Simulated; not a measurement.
# Fe2O3 (Hematite) (R-3c): band structure with PBE

Aim: the band structure of Fe2O3 (Hematite) with PBE.

Everything below comes from runs of the program. Logs are shortened: lines on timing, memory, paths and dates and some standing lists are left out, and cuts for length are marked.

## 1. Starting point

It takes space group R-3c (No. 167, trigonal). Conventional cell: a = 5.038 Å, b = 5.038 Å, c = 13.772 Å, α = 90.00°, β = 90.00°, γ = 120.00°. Fe (site symmetry 3) has 6 O at 1.95 to 2.12 Å as nearest neighbours. Around O (site symmetry 2) lie 4 Fe at 1.95 to 2.12 Å.

## 2. Band structure, PBE, collinear spin, ferromagnetic start

The input, input.yaml:

```yaml
crystal:
  lattice:
    - [2.519, 1.4543453281, 4.5906666667]
    - [-2.519, 1.4543453281, 4.5906666667]
    - [0.0, -2.9086906562, 4.5906666667]
  atoms:
    - { symbol: Fe, position: [0.3553, 0.3553, 0.3553], spin: 3.0 }
    - { symbol: Fe, position: [0.1447, 0.1447, 0.1447], spin: 3.0 }
    - { symbol: Fe, position: [0.6447, 0.6447, 0.6447], spin: 3.0 }
    - { symbol: Fe, position: [0.8553, 0.8553, 0.8553], spin: 3.0 }
    - { symbol: O, position: [0.5559, 0.25, 0.9441] }
    - { symbol: O, position: [0.25, 0.9441, 0.5559] }
    - { symbol: O, position: [0.9441, 0.5559, 0.25] }
    - { symbol: O, position: [0.4441, 0.75, 0.0559] }
    - { symbol: O, position: [0.75, 0.0559, 0.4441] }
    - { symbol: O, position: [0.0559, 0.4441, 0.75] }
hamiltonian:
  xc: pbe
  pseudopotentials: { kind: paw }
magnetization:
  spin_polarized: true
kpoints:
  mp_grid: { grid: [7, 7, 7] }
  band_path:
    path:
      - [[0.0, 0.0, 0.0], [0.5, 0.0, 0.0], [0.5, 0.2335768627, -0.2335768627]]
      - [[0.7664231373, 0.5, 0.2335768627], [0.5, 0.5, 0.5], [0.0, 0.0, 0.0], [0.3667884314, 0.0, -0.3667884314]]
      - [[0.6332115686, 0.3667884314, 0.0], [0.5, 0.5, 0.0], [0.6332115686, 0.6332115686, 0.2335768627], [0.5, 0.5, 0.5]]
      - [[0.5, 0.0, 0.0], [0.7664231373, 0.3667884314, 0.3667884314]]
    npoints: 10
scf:
  occupations: { method: fermi_dirac, width: 0.05 }
  n_extra_bands: 25
output:
  forces: true
  stress: true
  eigenvalues: true
  fatbands: true
```

Potentials or basis: built-in PAW.

Run with:

```bash
$ dft run input.yaml --threads 4 --pin off --max-ram 11264MiB --backend cpu --events-out ev --progress --plain --runs-dir out
```

Log:

```text
Warning: RAYON_NUM_THREADS=4 ignored (pool sized by the plan → 4); use --threads N
scf.n_extra_bands = 25 over 50 filled bands (N_el = 100.0): the run solves 75 bands
Engine: dft, aarch64-unknown-linux-gnu
Pseudopotentials: kind: paw
Pseudopotential: Fe, paw, valence charge 16, recommended cutoff 420 eV (normal), Fe.paw
Pseudopotential: O, paw, valence charge 6, recommended cutoff 420 eV (normal), O.paw
Functional definition: PBE
  parameter kappa = 0.804
  parameter beta = 0.06672455060314922
  exchange = pbe_x(kappa = kappa, mu = beta*pi^2/3)
  correlation = pbe_c(beta = beta)
Crystal: 10 atoms, lattice volume = 100.907 Å³
Basis set: ecut = 420 eV, 1947 PW (Γ), exchange–correlation on 80×80×80 points (8 copies of the dense FFT grid, shifted against one another)
Bands: 75, of which v1, the nominal top of the filled ones, is band 50 counted from 1 (49 counted from 0)
Symmetry: 12 space group operations
Space group: R-3c (ITA 167), of the structure as read, at distance tolerance 4.7e-5 Å
Magnetic group: BNS 167.103 (UNI 1333), of the structure as read, at distance tolerance 4.7e-5 Å
k-points: 44 of 343
Non-local potential: Fe, projectors of the file, l = 0: 3, l = 1: 2, l = 2: 3, l = 3: 1
Non-local potential: O, projectors of the file, l = 0: 2, l = 1: 2, l = 2: 1
PAW form: soft (Blöchl's): semilocal exchange-correlation on the pseudo side does not see the compensation charge
PAW one-centre angular grid: Fe, 590 points (default); XC on 64 Gauss nodes
PAW one-centre angular grid: O, 110 points (default); XC on 64 Gauss nodes
Initial density: superposition of atomic densities (chi_scale 0.1, normalization cell, long waves kept (reshape's long-wave potential 0.00 eV rms))
Starting moments: Σ|m| = 12 μB on 4 of 10 sites
[... 41 lines left out ...]
E sigma→0 (E₀):  -21322.527734 eV
Entropy (-TS):   -0.101161 eV (-10.116 meV/atom)
Fermi energy:    11.537075 eV
--- Per-component energies (eV) ---
  E_band       = -1296.185289
  E_kinetic    = 2402.230878
  E_local      = -12147.337241  (includes V_loc(G=0)·N_el)
  E_nonlocal   = 1185.457979
  E_hartree    = 4909.593843
  E_xc         = -900.374025
  E_vxc        = -1153.687221  (∫ρ·V_xc dr)
  E_paw        = -6411.819400  (= ΣΔE_a)
  E_vpaw       = -1402.072227  (= ΣTr[D̂ρ^β])
  E_aug_tail   = 0.018449  (compensation charges beyond the density's cutoff)
  E_ewald      = -10360.247639
  E_smearing   = -0.101161  (= −TS)
  E_closure    = 0.000000  (closes the sum)
  Σ components = -21322.578315   (vs F -21322.578315, Δ=0.00e0)
--- Forces (eV/Å), atoms counted from 1 ---
  atom   1  Fe    -0.00000000    -0.00000000    -0.87313341
  atom   2  Fe    -0.00000000     0.00000000     0.87313341
  atom   3  Fe     0.00000000     0.00000000     0.87313341
  atom   4  Fe     0.00000000    -0.00000000    -0.87313341
  atom   5  O      0.06286212     0.10888038    -0.00000000
  atom   6  O      0.06286212    -0.10888038     0.00000000
  atom   7  O     -0.12572424     0.00000000     0.00000000
  atom   8  O     -0.06286212    -0.10888038     0.00000000
  atom   9  O     -0.06286212     0.10888038    -0.00000000
  atom  10  O      0.12572424     0.00000000     0.00000000
  max |Σ_I F_I| component: 2.27e-16 eV/Å
--- Stress (GPa, compression-positive) ---
       -3.910524       0.000000       0.000000
        0.000000      -3.910524       0.000000
       -0.000000      -0.000000      -4.237761
  P = ⅓ Tr σ = -4.0196 GPa (-40.196 kbar)
--- Band table (eV; the first three rows and the last of 88) ---
  k-point 0 ↑: bands = ["-78.4534", "-78.4507", "-78.4492", "-78.4470", "-44.5113", "-44.5044", "-44.4810", "-44.4804", "-44.4635", "-44.4635", "-44.4612", "-44.4612", "-44.4402", "-44.4402", "-44.4354", "-44.4354", "-8.6234", "-7.1090", "-7.0267", "-7.0267", "-7.0019", "-7.0019", "3.7750", "4.7451", "4.7451", "4.7828", "4.7828", "4.8411", "5.5376", "5.5376", "5.6837", "5.8358", "5.8358", "6.7103", "7.0020", "7.0020", "7.2683", "7.6775", "7.8443", "7.8443", "8.1912", "8.1912", "8.3928", "8.4961", "8.4961", "8.5540", "8.5916", "8.5916", "9.2730", "9.8627", "9.8627", "10.0855", "10.4193", "10.4193", "10.8342", "10.8342", "11.7195", "11.7195", "12.2725", "12.2725", "15.2795", "19.2719", "21.3850", "21.9031", "22.5734", "22.6208", "22.6208", "23.1491", "23.1491", "23.4001", "23.6952", "23.8071", "23.8071", "25.0545", "25.0545"]
  k-point 1 ↑: bands = ["-78.4532", "-78.4506", "-78.4493", "-78.4472", "-44.5109", "-44.5045", "-44.4812", "-44.4808", "-44.4635", "-44.4633", "-44.4615", "-44.4601", "-44.4397", "-44.4396", "-44.4373", "-44.4353", "-8.5470", "-7.1507", "-7.0556", "-7.0436", "-7.0177", "-6.9987", "3.8442", "4.6077", "4.6782", "4.8125", "4.8154", "4.8696", "5.5347", "5.5752", "5.6789", "5.7873", "5.9420", "6.6554", "6.8552", "7.1306", "7.3967", "7.6845", "7.7676", "7.9498", "8.1517", "8.2452", "8.3299", "8.4484", "8.5277", "8.5527", "8.6231", "8.7681", "9.2308", "9.7419", "9.7598", "9.9732", "10.4150", "10.4805", "10.8812", "10.9557", "11.6851", "11.7082", "12.1285", "12.1619", "15.6818", "19.5938", "21.0856", "21.3854", "21.8940", "22.1091", "22.9632", "23.0406", "23.5856", "23.6772", "23.9105", "24.1288", "24.1451", "25.2817", "25.4157"]
  k-point 2 ↑: bands = ["-78.4526", "-78.4504", "-78.4496", "-78.4477", "-44.5098", "-44.5052", "-44.4818", "-44.4818", "-44.4637", "-44.4636", "-44.4609", "-44.4562", "-44.4421", "-44.4396", "-44.4380", "-44.4352", "-8.3312", "-7.3487", "-7.0714", "-7.0705", "-7.0417", "-7.0041", "3.9766", "4.5047", "4.5766", "4.7917", "4.8707", "4.9588", "5.4772", "5.6020", "5.6114", "5.9283", "6.1566", "6.4139", "6.7867", "7.0861", "7.5076", "7.6156", "7.7602", "7.8110", "8.1468", "8.1615", "8.4735", "8.5620", "8.6411", "8.6974", "8.8321", "9.0005", "9.1221", "9.4259", "9.5335", "9.7939", "10.5561", "10.5997", "11.0011", "11.1836", "11.5828", "11.6075", "11.8217", "11.8904", "16.6706", "20.1661", "20.4761", "20.6480", "21.0444", "21.8995", "22.9767", "23.2691", "23.3964", "23.6772", "24.0762", "25.1334", "25.1714", "25.6777", "26.2225"]
  k-point 43 ↓: bands = ["-74.7377", "-74.7375", "-74.7333", "-74.7331", "-40.8809", "-40.8793", "-40.8745", "-40.8730", "-40.8494", "-40.8480", "-40.8458", "-40.8435", "-40.8103", "-40.8095", "-40.7843", "-40.7841", "-7.6252", "-7.5219", "-6.7719", "-6.7281", "-6.6737", "-6.6444", "5.2140", "5.2976", "5.5786", "5.6799", "6.0478", "6.1176", "6.1582", "6.3267", "6.5975", "6.6761", "6.8345", "6.8881", "7.9593", "8.0588", "8.2644", "8.3860", "8.5470", "8.7173", "11.4632", "11.4662", "11.5288", "11.5547", "11.7375", "11.8350", "11.8772", "11.9438", "11.9966", "12.0659", "12.2636", "12.3268", "13.1258", "13.2084", "13.3769", "13.4919", "13.7711", "13.9284", "14.1489", "14.2072", "18.5499", "18.8343", "22.1064", "22.3461", "22.7345", "23.1526", "23.3842", "23.9090", "24.0090", "24.2331", "25.4287", "25.8263", "25.8436", "26.2766", "26.3032"]
```

Wall time 1.9 min (4 threads of Arm Neoverse V1, shared host); peak memory 2.1 GiB.

Results:

| Property | Result |
| --- | --- |
| Free energy | -21322.5783 eV |
| Pressure | -4.0 GPa |
| Largest force | 0.873 eV/Å |
| Band gap on the k mesh | none (metal or under the smearing width) |
| Net moment | 14.09 μB per cell |
| Absolute moment | 14.10 μB per cell |
| Site moments | Fe +2.93; O +0.17 μB |

Forces on the atoms (eV/Å):
```
Fe   0.000  0.000 -0.873
Fe   0.000  0.000  0.873
Fe   0.000  0.000  0.873
Fe   0.000  0.000 -0.873
O    0.063  0.109  0.000
O    0.063 -0.109  0.000
O   -0.126  0.000  0.000
O   -0.063 -0.109  0.000
O   -0.063  0.109  0.000
O    0.126  0.000  0.000
```

Levels at the corners of the path, in eV from the Fermi level:
Spin up:
```tsv
point	band 55	band 56	band 57	band 58	band 59	band 60
Γ	-0.70	-0.70	0.18	0.18	0.74	0.74
L	-0.38	-0.38	-0.25	-0.25	0.15	0.15
B1	-0.58	-0.58	0.07	0.07	0.38	0.38
B	-0.58	-0.58	0.07	0.07	0.38	0.38
Z	-0.88	-0.88	0.26	0.26	0.26	0.26
Γ	-0.70	-0.70	0.18	0.18	0.74	0.74
X	-0.85	-0.22	-0.16	0.18	0.29	0.50
Q	-0.85	-0.22	-0.16	0.18	0.29	0.50
F	-0.98	-0.64	-0.06	0.27	0.35	0.52
P1	-0.84	-0.41	-0.05	-0.02	0.25	0.50
Z	-0.88	-0.88	0.26	0.26	0.26	0.26
L	-0.38	-0.38	-0.25	-0.25	0.15	0.15
P	-0.84	-0.41	-0.05	-0.02	0.25	0.50
```
Spin down:
```csv
point,band 39,band 40,band 41,band 42,band 43,band 44,band 45,band 46,band 47,band 48
Γ,-2.55,-2.51,-0.24,-0.24,-0.19,0.07,0.07,0.10,0.10,0.31
L,-2.56,-2.56,-0.46,-0.46,0.20,0.20,0.37,0.37,0.46,0.46
B1,-2.75,-2.75,-0.43,-0.43,-0.05,-0.05,0.26,0.26,0.49,0.49
B,-2.75,-2.75,-0.43,-0.43,-0.05,-0.05,0.26,0.26,0.49,0.49
Z,-3.03,-3.03,0.01,0.01,0.01,0.01,0.35,0.35,0.38,0.38
Γ,-2.55,-2.51,-0.24,-0.24,-0.19,0.07,0.07,0.10,0.10,0.31
X,-2.96,-2.58,-0.53,-0.45,-0.03,-0.03,0.21,0.38,0.39,0.45
Q,-2.96,-2.58,-0.53,-0.45,-0.03,-0.03,0.21,0.38,0.39,0.45
F,-3.09,-2.66,-0.38,-0.37,-0.17,-0.10,0.19,0.32,0.34,0.39
P1,-3.12,-2.66,-0.37,-0.31,-0.21,0.04,0.29,0.33,0.35,0.47
Z,-3.03,-3.03,0.01,0.01,0.01,0.01,0.35,0.35,0.38,0.38
L,-2.56,-2.56,-0.46,-0.46,0.20,0.20,0.37,0.37,0.46,0.46
P,-3.12,-2.66,-0.37,-0.31,-0.21,0.04,0.29,0.33,0.35,0.47
```

Caveat: the magnetic or orbital state may not be the lowest; the pressure holds a Pulay correction of +0.7 GPa for the finite cutoff; semilocal functionals often make such compounds metallic where correlation or magnetic order opens a gap, which also shifts bond lengths; only a ferromagnetic start was run, and an antiferromagnetic order may lie lower in energy.
